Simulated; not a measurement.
Li2S:

```
S Li
1.0
     0.00000    2.84450    2.84450
     2.84450    0.00000    2.84450
     2.84450    2.84450    0.00000
S Li
1 2
Direct
  0.00000 0.00000 0.00000
  0.75000 0.75000 0.75000
  0.25000 0.25000 0.25000
```

Base run:

- Program: an electronic-structure code
- Functional: LDA
- Potentials or basis: all-electron LAPW, scalar-relativistic
- Cutoff: 152 eV (chosen from the basis error)
- Basis error allowed: 0.002 eV/atom
- k mesh: 8 × 8 × 8
- Occupations: fermi-dirac, width 0.05 eV
- Spin: no spin polarisation

Its results: band gap on the k mesh 3.17 eV, indirect (least direct gap 4.08 eV); pressure -2.6 GPa.

Problem. The run is repeated on the same cell with these changes: functional from LDA to PBEsol. What comes out?

Solution. Band gap on the k mesh 3.22 eV, indirect (least direct gap 4.12 eV); pressure -0.8 GPa.

PBEsol binds less tightly than LDA, so the same cell stands under more pressure.

Wall-clock times with 3 atoms in the input: LDA band structure, 2.2 s; PBEsol band structure, 2.3 s. They ran on 2 threads of Intel Xeon Platinum 8375C (Ice Lake). Each time covers all that its run computed. The hosts were shared, and the program was a development build.
